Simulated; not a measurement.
The system is YbClO.

```
Yb Cl O
1.0
     1.94279    1.12167    9.24184
    -1.94279    1.12167    9.24184
     0.00000   -2.24334    9.24184
Yb Cl O
2 2 2
Direct
  0.61332 0.61332 0.61332
  0.38668 0.38668 0.38668
  0.88824 0.88824 0.88824
  0.11175 0.11175 0.11175
  0.69569 0.69569 0.69569
  0.30431 0.30431 0.30431
```

The cell is a database's computed one.

- Program: an electronic-structure code
- Task: single point
- Functional: PBE
- Potentials or basis: built-in PAW
- Cutoff: 420 eV (not typed: the program's choice for these potentials)
- k mesh: 8 × 8 × 8
- Occupations: fermi-dirac, width 0.05 eV
- Spin: collinear spin, ferromagnetic start
- Starting moments: [1.0, 1.0, 0.0, 0.0, 0.0, 0.0] μB

On this cell: pressure -3.7 GPa; largest force 1.262 eV/Å; net moment 2.00 μB per cell; site moments Yb +0.75; Cl +0.04; O +0.19 μB; band gap on the k mesh none (metal or under the smearing width).

The same run follows on a disturbed copy (atoms moved at random, drawn with an rms of 0.05 Å):

```
Yb Cl O
1.0
     1.94279    1.12167    9.24184
    -1.94279    1.12167    9.24184
     0.00000   -2.24334    9.24184
Yb Cl O
2 2 2
Direct
  0.61003 0.62221 0.61114
  0.38005 0.39117 0.38994
  0.88101 0.88198 0.89897
  0.12727 0.11915 0.08964
  0.71687 0.69248 0.68054
  0.31173 0.30989 0.29166
```

What changes?

The energy (extrapolated to zero smearing) moves by +0.7 meV/atom; pressure -3.7 GPa; largest force 1.225 eV/Å; net moment 2.00 μB per cell; site moments Yb +0.75; Cl +0.05, +0.04; O +0.19, +0.18 μB; band gap on the k mesh none (metal or under the smearing width).

Forces in eV/Å, atoms in the order of the input:
```
Yb   0.147  0.052  0.879
Yb   0.272  0.368 -1.136
Cl  -0.025  0.147  0.189
Cl  -0.005 -0.180  0.079
O   -0.343 -0.174  0.283
O   -0.047 -0.211 -0.294
```

Stress tensor (GPa, compression positive):
```
-4.53  0.10  0.03
 0.10 -4.18 -0.62
 0.03 -0.62 -2.51
```

Caveats: spin-orbit coupling is left out, which moves the levels of the heavy elements; without U or exact exchange the f levels are misplaced, which can close gaps and shift moments and volumes; forces of over 1 eV/Å show positions far from the minimum, so gaps and moduli don't describe the material at rest (some runs).

Of two timed runs behind this (PBE single point; inputs of 6 atoms), the shorter needed 59 s of wall time and the longer 11 min, on 2 threads of Arm Neoverse V1. Launch command: `dft run input.yaml --threads 2 --pin off --max-ram 5120MiB --backend cpu --events-out ev --progress --plain --runs-dir out`. The hosts were shared, and the program was a development build.
